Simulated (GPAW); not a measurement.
# HoSb (Fm-3m) in GPAW: single point with PBE

Aim: the single point of HoSb with PBE.

Program: GPAW 26.7.0. These are calculated values, not measurements. Logs are shortened: lines on timing, memory, paths and dates and some standing lists are left out, and cuts for length are marked. The log counts tension as positive stress, the text compression.

## (1) The crystal as given

It takes space group Fm-3m (No. 225, cubic). Conventional cell: a = 6.130 Å, b = 6.130 Å, c = 6.130 Å, α = 90.00°, β = 90.00°, γ = 90.00°. Around Ho (site symmetry m-3m) lie 6 Sb at 3.06 Å. Sb (site symmetry m-3m) is surrounded by 6 Ho at 3.06 Å.

## (2) Single point, PBE, collinear spin, ferromagnetic start

Input file run.py:

```python
from ase import Atoms
from ase.dft.bandgap import bandgap
from ase.io import write
from ase.units import GPa
from gpaw import GPAW, PW

atoms = Atoms(['Ho', 'Sb'],
              cell=[[0.0, 3.065, 3.065],
                    [3.065, 0.0, 3.065],
                    [3.065, 3.065, 0.0]],
              scaled_positions=[[0.0, 0.0, 0.0],
                                [0.5, 0.5, 0.5]],
              pbc=True)
atoms.set_initial_magnetic_moments([5.5, 0.0])

calc = GPAW(mode=PW(800),
            xc='PBE',
            kpts={'size': (8, 8, 8), 'gamma': True},
            occupations={'name': 'fermi-dirac', 'width': 0.05},
            nbands=33,
            convergence={'density': 1e-05, 'energy': 1e-05},
            maxiter=150,
            txt='gpaw.txt')
atoms.calc = calc
energy = atoms.get_potential_energy()
forces = atoms.get_forces()
stress = atoms.get_stress()
calc.write('gs.gpw')
write('result.traj', atoms)
print(f'Energy: {energy:.6f} eV')
print('Forces (eV/A):')
print(forces.round(4))
print('Stress (GPa):', (stress / GPa).round(3))
print('Moments:', calc.get_magnetic_moments().round(3))
print('Fermi level:', round(calc.get_fermi_level(), 4), 'eV')
print(f'Gap: {bandgap(calc)[0]:.4f} eV, direct: {bandgap(calc, direct=True)[0]:.4f} eV')
```

Potentials or basis: GPAW PAW data sets (gpaw-data 1.2.1), pw.

Started as:

```bash
$ OMP_NUM_THREADS=1 python run.py
```

gpaw.txt:

```text
__  _  _
 | _ |_)|_||  |
 |__||  | ||/\| - 26.7.0

Input parameters:
  mode=PW(ecut=800.0),
  convergence={'density': 1e-05, 'energy': 1e-05},
  kpts=MonkhorstPack(size=(8, 8, 8), gamma=True),
  maxiter=150,
  nbands=33,
  occupations=Occupations(name='fermi-dirac', width=0.05),
  xc=XC(name='PBE')

Diagonalizing LCAO Hamiltonian
Converting LCAO to pw mode

                Sb

       Ho

Atoms  # Å, Bohr magnetons
|   | symbol |        x |        y |        z |    initial magnetic moments |
|---|--------|----------|----------|----------|-----------------------------|
| 0 |     Ho | 0.000000 | 0.000000 | 0.000000 | ( 0.0000,  0.0000,  5.5000) |
| 1 |     Sb | 3.065000 | 3.065000 | 3.065000 | ( 0.0000,  0.0000,  0.0000) |

Unit cell  # Å
| periodic |        x |        y |        z |  lengths |    angles |
|----------|----------|----------|----------|----------|-----------|
|      yes | 0.000000 | 3.065000 | 3.065000 | 4.334565 | 60.000000 |
|      yes | 3.065000 | 0.000000 | 3.065000 | 4.334565 | 60.000000 |
|      yes | 3.065000 | 3.065000 | 0.000000 | 4.334565 | 60.000000 |

Number of symmetries: 48
Symmetry operations  # r_c * U_cc + t_c -> r_c
|    | kind |            matrix            |
|----|------|------------------------------|
|  0 |  σ   |  1, 0, 0,  1, 0,-1,  1,-1, 0 |
|  1 |  C2  |  1, 0, 0,  1,-1, 0,  1, 0,-1 |
|  2 |  E   |  1, 0, 0,  0, 1, 0,  0, 0, 1 |
|  3 |  σ   |  1, 0, 0,  0, 0, 1,  0, 1, 0 |
|  4 |  C4  |  1, 0,-1,  1, 0, 0,  1,-1, 0 |
|  5 |  S6  |  1, 0,-1,  1,-1, 0,  1, 0, 0 |
|  6 |  σ   |  1, 0,-1,  0, 1,-1,  0, 0,-1 |
|  7 |  C3  |  1, 0,-1,  0, 0,-1,  0, 1,-1 |
|  8 |  S6  |  1,-1, 0,  1, 0, 0,  1, 0,-1 |
|  9 |  C4  |  1,-1, 0,  1, 0,-1,  1, 0, 0 |
| 10 |  C3  |  1,-1, 0,  0,-1, 1,  0,-1, 0 |
| 11 |  σ   |  1,-1, 0,  0,-1, 0,  0,-1, 1 |
| 12 |  σ   |  0, 1, 0,  1, 0, 0,  0, 0, 1 |
| 13 |  C4  |  0, 1, 0,  0, 1,-1, -1, 1, 0 |
| 14 |  C3  |  0, 1, 0,  0, 0, 1,  1, 0, 0 |
| 15 |  S6  |  0, 1, 0, -1, 1, 0,  0, 1,-1 |
| 16 |  C2  |  0, 1,-1,  1, 0,-1,  0, 0,-1 |
| 17 |  σ   |  0, 1,-1,  0, 1, 0, -1, 1, 0 |
| 18 |  S4  |  0, 1,-1,  0, 0,-1,  1, 0,-1 |
| 19 |  C4  |  0, 1,-1, -1, 1, 0,  0, 1, 0 |
| 20 |  C3  |  0, 0, 1,  1, 0, 0,  0, 1, 0 |
| 21 |  σ   |  0, 0, 1,  0, 1, 0,  1, 0, 0 |
| 22 |  S6  |  0, 0, 1,  0,-1, 1, -1, 0, 1 |
| 23 |  C4  |  0, 0, 1, -1, 0, 1,  0,-1, 1 |
| 24 |  S4  |  0, 0,-1,  1, 0,-1,  0, 1,-1 |
| 25 |  C3  |  0, 0,-1,  0, 1,-1,  1, 0,-1 |
| 26 |  C2  |  0, 0,-1,  0,-1, 0, -1, 0, 0 |
| 27 |  S6  |  0, 0,-1, -1, 0, 0,  0,-1, 0 |
| 28 |  S4  |  0,-1, 1,  1,-1, 0,  0,-1, 0 |
| 29 |  C4  |  0,-1, 1,  0, 0, 1, -1, 0, 1 |
| 30 |  C2  |  0,-1, 1,  0,-1, 0,  1,-1, 0 |
| 31 |  σ   |  0,-1, 1, -1, 0, 1,  0, 0, 1 |
| 32 |  C3  |  0,-1, 0,  1,-1, 0,  0,-1, 1 |
| 33 |  S6  |  0,-1, 0,  0, 0,-1, -1, 0, 0 |
| 34 |  S4  |  0,-1, 0,  0,-1, 1,  1,-1, 0 |
| 35 |  C2  |  0,-1, 0, -1, 0, 0,  0, 0,-1 |
| 36 |  C2  | -1, 1, 0,  0, 1, 0,  0, 1,-1 |
| 37 |  S6  | -1, 1, 0,  0, 1,-1,  0, 1, 0 |
| 38 |  S4  | -1, 1, 0, -1, 0, 1, -1, 0, 0 |
| 39 |  C3  | -1, 1, 0, -1, 0, 0, -1, 0, 1 |
| 40 |  S6  | -1, 0, 1,  0, 0, 1,  0,-1, 1 |
| 41 |  C2  | -1, 0, 1,  0,-1, 1,  0, 0, 1 |
| 42 |  C3  | -1, 0, 1, -1, 1, 0, -1, 0, 0 |
| 43 |  S4  | -1, 0, 1, -1, 0, 0, -1, 1, 0 |
| 44 |  C2  | -1, 0, 0,  0, 0,-1,  0,-1, 0 |
| 45 |  i   | -1, 0, 0,  0,-1, 0,  0, 0,-1 |
| 46 |  σ   | -1, 0, 0, -1, 1, 0, -1, 0, 1 |
| 47 |  C2  | -1, 0, 0, -1, 0, 1, -1, 1, 0 |

BZ-sampling:
  Number of BZ points: 512
  Number of IBZ points: 29

  Monkhorst-Pack size: [8, 8, 8]
  Monkhorst-Pack shift: [0.0625, 0.0625, 0.0625]

K-points  # in reciprocal-cell coordinates
|     |                                coordinates |     weight |
|-----|--------------------------------------------|------------|
|   0 | (  0.00000000,   0.00000000,   0.00000000) | 0.00195312 |
|   1 | (  0.12500000,   0.12500000,   0.00000000) | 0.01171875 |
|   2 | (  0.12500000,   0.12500000,   0.12500000) | 0.01562500 |
|   3 | (  0.25000000,   0.12500000,   0.12500000) | 0.02343750 |
|   4 | (  0.25000000,   0.25000000,   0.00000000) | 0.01171875 |
|   5 | (  0.25000000,   0.25000000,   0.12500000) | 0.04687500 |
|   6 | (  0.25000000,   0.25000000,   0.25000000) | 0.01562500 |
|   7 | (  0.37500000,   0.25000000,  -0.37500000) | 0.04687500 |
|   8 | (  0.37500000,   0.25000000,   0.12500000) | 0.04687500 |
|   9 | (  0.37500000,   0.25000000,   0.25000000) | 0.04687500 |
| ... |                                            |            |
|  28 | (  0.50000000,   0.50000000,   0.50000000) | 0.00781250 |

Plane wave coefficients: 2996
Cutoff: 800.0 eV

Spin-components: 2 (collinear spins)
Bands:           33
Projectors:      14
Spin-degeneracy: 1
Datatype:        complex128

Parallelization:
  kpt:    1
  domain: 1
  band:   1

Density:
  Valence electrons: 36.0
  Components: 2
  Grid points: [30 30 30]
  Charge: 0.0  # |e|

Potential:
  Grid points: [30 30 30]

species:
  Ho:
    name:    Holmium
    Z:       67.0
    valence: 21
    core:    46
    charge:  0.0  # [|e|]
    compensation charges:
      type: gauss
      rc: 0.35  # [Å]
      lmax: 2
    cutoffs:
      filter: 1.17  # [Å]
      core: 1.75  # [Å]
    projectors
    | kind |    occ | energy [eV] | rcut [Å] |
    |------|--------|-------------|----------|
    |   5s |  2.000 |     -50.378 |    1.164 |
    |   6s |  2.000 |      -3.789 |    1.164 |
    |   5p |  6.000 |     -25.868 |    1.164 |
    |   6p |  0.000 |      -1.147 |    1.164 |
    |   5d |  0.000 |      -1.042 |    1.164 |
    |   4f | 11.000 |      -3.138 |    1.164 |
    |    d |        |      26.169 |    1.164 |
    |    f |        |      24.074 |    1.164 |

    Using partial waves for Ho as LCAO basis

  Sb:
    name:    Antimony
    Z:       51.0
    valence: 15
    core:    36
    charge:  0.0  # [|e|]
    compensation charges:
      type: gauss
      rc: 0.36  # [Å]
      lmax: 2
    cutoffs:
      filter: 2.23  # [Å]
      core: 2.23  # [Å]
    projectors
    | kind |    occ | energy [eV] | rcut [Å] |
    |------|--------|-------------|----------|
    |   5s |  2.000 |     -12.815 |    1.154 |
    |   5p |  3.000 |      -4.830 |    1.233 |
    |   4d | 10.000 |     -33.514 |    1.196 |
    |    s |        |      14.396 |    1.154 |
    |    p |        |      22.381 |    1.233 |
    |    d |        |      -6.303 |    1.196 |

    Using partial waves for Sb as LCAO basis

Reference energy: -519588.517760  # eV

eigensolver:
  PPCG
  Converge bands: occupied
  niter=2

density mixing:
  MSR1-Mixer
  Pratt-step length: 0.05
  Maximum mixing coefficient: 0.75
  Old densities: 10
  SVD Regularization: 0.005
  Good broyden scale: 1.0
  Trust region scale: 1.0
  Backstep threshold: 4.0
  History deletion threshold: 6.0
  Fourier metric: weight=20.0, sigma=0.015

occupation numbers:
  Fermi-Dirac:
    width: 0.0500  # eV

poisson solver:
  ecut: 6400.0  # eV

xc functional:
  name: PBE with 2 nearest neighbor stencil

convergence criteria:
- Maximum integral of absolute [dens]ity change: 1e-05 electrons / valence electron
- Maximum [total energy] change in last 3 cyles: 1e-05 eV / valence electron
- Maximum integral of absolute [eigenst]ate change: 4e-08 eV^2 / valence electron
maximum number of iterations: 150

SCF iterations
|iter     | |      energy | eigst |  dens |  magmom |
|---------|-|-------------|-------|-------|---------|
|iter:   1| |  -96.500855 | +0.78 |       |  +5.0857|
|iter:   2| |  -62.807237 | -0.96 | -0.38 |  +4.8596|
|iter:   3| | -369.956277 | +1.20 | -0.42 |  +1.1574|
|iter:   4| |  -43.005471 | +0.71 | -0.14 |  +1.3426|
|iter:   5| | -165.613413 | +0.77 | -0.29 |  +1.7733|
|iter:   6| |  -66.756544 | -0.22 | -0.42 |  +0.9336|
|iter:   7| |   -8.806543 | -0.06 | -0.54 |  +0.1155|
|iter:   8| |  -14.626116 | -0.87 | -1.07 |  +0.8347|
|iter:   9| |   -9.058799 | -1.04 | -0.68 |  +0.3197|
|iter:  10| |  -10.125213 | -1.21 | -0.86 |  +1.3622|
|iter:  11| |   -9.936607 | -1.47 | -0.90 |  +1.4472|
|iter:  12| |  -10.260235 | -1.27 | -0.89 |  +3.5518|
|iter:  13| |  -10.215771 | -2.22 | -1.31 |  +3.8313|
|iter:  14| |  -10.061648 | -2.82 | -1.46 |  +4.5566|
|iter:  15| |  -10.171455 | -3.14 | -1.48 |  +3.8584|
|iter:  16| |  -10.089733 | -3.22 | -1.71 |  +3.5396|
|iter:  17| |  -10.088848 | -3.64 | -1.82 |  +3.6899|
|iter:  18| |  -10.097594 | -4.49 | -2.50 |  +3.7431|
|iter:  19| |  -10.081926 | -5.10 | -2.64 |  +3.7421|
|iter:  20| |  -10.082107 | -5.92 | -3.07 |  +3.7576|
|iter:  21| |  -10.082187c| -6.59 | -3.64 |  +3.7605|
|iter:  22| |  -10.082238c| -6.98 | -3.81 |  +3.7623|
|iter:  23| |  -10.082289c| -6.91 | -4.39 |  +3.7631|
|iter:  24| |  -10.082293c| -7.81c| -4.55 |  +3.7628|
|iter:  25| |  -10.082297c| -8.22c| -5.00c|  +3.7627|

Converged in 25 steps
Energy contributions relative to reference atoms: (reference = -519588.517760)

Energy contributions:
  Kinetic:         -55.273727
  Coulomb:          49.549891
  Zero:              1.284039
  External:          0.000000
  Xc:               -5.541275
  Entropy:          -0.202450
  Spinorbit:         0.000000
  ----------------------------
  Free energy:     -10.183523
  Extrapolated:    -10.082297

dipole moment: (-31.298523, -31.298523, -31.298523)  # |e|*Ang

Total magnetic moment: (0.000000, 0.000000, 3.762747)

Local magnetic moments
|        x |        y |        z |
|----------|----------|----------|
| 0.000000 | 0.000000 | 3.607670 |  # Ho   0
| 0.000000 | 0.000000 | 0.027981 |  # Sb   1

Fermi level: 7.357
Eigenvalues  # (at kpt = [0.000, 0.000, 0.000])
| band index |      eig [eV] | occ [0-1] |      eig [eV] | occ [0-1] |
|------------|---------------|-----------|---------------|-----------|
|          0 |       -40.541 |     1.000 |       -38.958 |     1.000 |
|        ... |               |           |               |           |
|          8 |       -15.389 |     1.000 |       -14.267 |     1.000 |
|          9 |        -2.272 |     1.000 |        -2.186 |     1.000 |
|         10 |         4.436 |     1.000 |         7.026 |     0.999 |
|         11 |         4.436 |     1.000 |         7.026 |     0.999 |
|         12 |         4.436 |     1.000 |         7.026 |     0.999 |
|         13 |         4.610 |     1.000 |         7.287 |     0.802 |
|         14 |         4.610 |     1.000 |         7.381 |     0.384 |
|         15 |         4.610 |     1.000 |         7.381 |     0.384 |
|         16 |         4.663 |     1.000 |         7.381 |     0.384 |
|         17 |         8.748 |     0.000 |         9.113 |     0.000 |
|         18 |         8.748 |     0.000 |         9.113 |     0.000 |
|         19 |         8.748 |     0.000 |         9.113 |     0.000 |
|         20 |         9.351 |     0.000 |         9.606 |     0.000 |
|         21 |         9.351 |     0.000 |         9.606 |     0.000 |
|         22 |         9.351 |     0.000 |         9.606 |     0.000 |
|        ... |               |           |               |           |
|         32 |        20.915 |     0.000 |        21.459 |     0.000 |

No gap
No difference between direct/indirect transitions

Forces  # eV/Ang
|        x |        y |        z |
|----------|----------|----------|
|  0.00000 | -0.00000 | -0.00000 |  # Ho   0
| -0.00000 | -0.00000 |  0.00000 |  # Sb   1

Stress tensor  # eV/Ang^3
|         x |         y |         z |
|-----------|-----------|-----------|
| -0.020703 |  0.000000 |  0.000000 |
|  0.000000 | -0.020703 |  0.000000 |
|  0.000000 |  0.000000 | -0.020703 |

# Writing to gs.gpw (mode='')
```

Wall time 7.1 min (1 thread of Intel Xeon Platinum 8259CL at 2.50GHz (Skylake/Cascade Lake), shared host); peak memory 0.33 GiB.

Results:

* Free energy: -10.1835 eV
* Pressure: 3.3 GPa
* Band gap on the k mesh: none (metal or under the smearing width)
* Net moment: 3.76 μB per cell
* Site moments: Ho +3.61; Sb +0.03 μB

Caveat: one-centre terms of the f shell are cut off; the magnetic or orbital state may not be the lowest; spin-orbit coupling is left out, which moves the levels of the heavy elements; without U or exact exchange the f levels are misplaced, which can close gaps and shift moments and volumes.
